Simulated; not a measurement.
Wanted: the native input for a run.

```
Task                : band structure
Functional          : r2SCAN
Potentials or basis : all-electron LAPW, scalar-relativistic
Cutoff              : 260 eV (chosen from the basis error)
Basis error allowed : 0.001 eV/atom
k mesh              : 7 × 7 × 7
Occupations         : fermi-dirac, width 0.05 eV
Spin                : no spin polarisation
```

CdTe:

```
CELL_PARAMETERS angstrom
0.00000 3.20500 3.20500
3.20500 0.00000 3.20500
3.20500 3.20500 0.00000
ATOMIC_POSITIONS crystal
Te 0.75000 0.75000 0.75000
Cd 0.00000 0.00000 0.00000
```

One way to write it, as run:

input.yaml

```yaml
crystal:
  lattice:
    - [0.0, 3.205, 3.205]
    - [3.205, 0.0, 3.205]
    - [3.205, 3.205, 0.0]
  atoms:
    - { symbol: Te, position: [0.75, 0.75, 0.75] }
    - { symbol: Cd, position: [0.0, 0.0, 0.0] }
kpoints:
  mp_grid: { grid: [7, 7, 7] }
  band_path:
    path:
      - [0.0, 0.0, 0.0]
      - [0.5, 0.0, 0.5]
      - [0.5, 0.25, 0.75]
      - [0.375, 0.375, 0.75]
      - [0.0, 0.0, 0.0]
      - [0.5, 0.5, 0.5]
      - [0.625, 0.25, 0.625]
      - [0.5, 0.25, 0.75]
    npoints: 8
scf:
  occupations: { method: fermi_dirac, width: 0.05 }
hamiltonian:
  xc: r2scan
  pseudopotentials: { kind: all_electron, lapw: { basis_error: 0.001 } }
output:
  forces: true
  stress: true
  eigenvalues: true
```

Potentials or basis: all-electron LAPW, scalar-relativistic.

Command:

```console
$ dft run input.yaml --threads 1 --pin off --max-ram 3072MiB --backend cpu --events-out ev --progress --plain --runs-dir out
```

Results of the run:

```yaml
Pressure: 3.2 GPa
Band_gap_on_the_k_mesh: 1.39 eV, direct
Band_gap_along_the_path: 1.39 eV, direct
```

Caveat: spin-orbit coupling is left out, which moves the levels of the heavy elements.

Run time: 61 s on 1 thread of Intel(R) Xeon(R) Processor @ 2.50GHz (Skylake/Cascade Lake), on a shared host, peak memory 0.4 GiB.
